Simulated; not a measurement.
A plane-wave DFT run (scalar-relativistic PAW potentials unless the input names others): input and command.

```yaml
crystal:
  lattice:
    - [3.1382651098, 0.0, -0.108403595]
    - [0.0, 9.5843008352, 0.0]
    - [-0.321651708, 0.0, 4.9374732417]
  atoms:
    - { symbol: Ag, position: [0.2451813273, 0.9307044026, 0.198932937] }
    - { symbol: Ag, position: [0.7548186727, 0.4307044026, 0.801067063] }
    - { symbol: Ag, position: [0.7548186727, 0.0692955974, 0.801067063] }
    - { symbol: Ag, position: [0.2451813273, 0.5692955974, 0.198932937] }
    - { symbol: C, position: [0.1827748874, 0.25, 0.2841020843] }
    - { symbol: C, position: [0.8172251126, 0.75, 0.7158979157] }
    - { symbol: O, position: [1.014842872, 0.75, 0.9600785773] }
    - { symbol: O, position: [-0.014842872, 0.25, 0.0399214227] }
    - { symbol: O, position: [0.2789790256, 0.3661780108, 0.4053516102] }
    - { symbol: O, position: [0.7210209744, 0.8661780108, 0.5946483898] }
    - { symbol: O, position: [0.7210209744, 0.6338219892, 0.5946483898] }
    - { symbol: O, position: [0.2789790256, 0.1338219892, 0.4053516102] }
basis:
  ecutwfc: 420
kpoints:
  mp_grid: { grid: [12, 4, 8] }
hamiltonian:
  xc: pbesol
scf:
  occupations: { method: fixed }
  max_iter: 2
output:
  forces: true
  eigenvalues: true
  stress: true
```

```bash
dft run input.yaml --threads 4 --pin off --max-ram 12288MiB --backend cpu --events-out ev --progress --plain --runs-dir out
```

Abridged log:
```
Pseudopotentials: kind: paw
Pseudopotential: Ag, paw, valence charge 19, recommended cutoff 420 eV (normal)
Pseudopotential: C, paw, valence charge 4, recommended cutoff 420 eV (normal)
Pseudopotential: O, paw, valence charge 6, recommended cutoff 420 eV (normal)
Functional definition: PBEsol
Crystal: 12 atoms, lattice volume = 148.176 Å³
Basis set: ecut = 420 eV, 2901 PW (Γ), exchange–correlation on 48×144×72 points (8 copies of the dense FFT grid, shifted against one another)
Bands: 72, of which v1, the nominal top of the filled ones, is band 60 counted from 1 (59 counted from 0)
Symmetry: 4 space group operations
Space group: P21/m (ITA 11), of the structure as read, at distance tolerance 5.3e-5 Å
k-points: 150 of 384
Initial density: superposition of atomic densities (neutral atoms: chi_scale 0, normalization atom), corrected by the library's trained network
Initial wavefunctions: pseudopotential atomic-orbital guess
Functional: x = pbesol(κ = 0.804, μ = 0.12345679), c = pbesol(β = 0.046)
SCF iter   1: F=—  HF=-33941.269705 eV  |F-HF|=—  |Δ(HF+E_count)|=         —  Δρ=1.23e-2  dr2=1.66e-1  ethr=1.77e-3  ⟨swp⟩=10.4  Hψ=96003  notcnv=0
SCF iter   2: F=—  HF=-33941.224675 eV  |F-HF|=—  |Δ(HF+E_count)|=   4.50e-2  Δρ=2.59e-3  dr2=8.88e-3  ethr=1.39e-4  ⟨swp⟩=6.8  Hψ=63921  notcnv=0
Error: did not converge after 2 iterations: dr2 = 8.88e-3 (threshold 1.00e-7), under the density mixer `msr1`, which `scf.mixing.algorithm: auto` chose by the deck's other keys (type `scf.mixing.algorithm: msr1` to keep it); at k-index 17, counted from 0 in this SCF's own list of k-points, the highest band that the last eigensolve's fill by count filled, 9.789530 eV, and the lowest that it left empty, 10.944201 eV, lay 1.155e0 eV apart, the closest at any k-point: where those lie closer than the levels still move from one iteration to the next, and no symmetry of the run holds them equal, such ...
```

Find the fault.

The fault is too few SCF iterations (scf.max_iter: not typed → 2, the first being the value of the sound run). Setting it back cures it. The run stopped without converging. A reference run on usual settings, whose relaxation ended at this geometry, converged, and the end of its own relaxation has pressure 0.00 GPa, largest force 0.001 eV/Å, gap on the mesh 0.46 eV.

The run took 19 s on 4 threads of Arm Neoverse V1 (shared host), peak memory 1.2 GiB.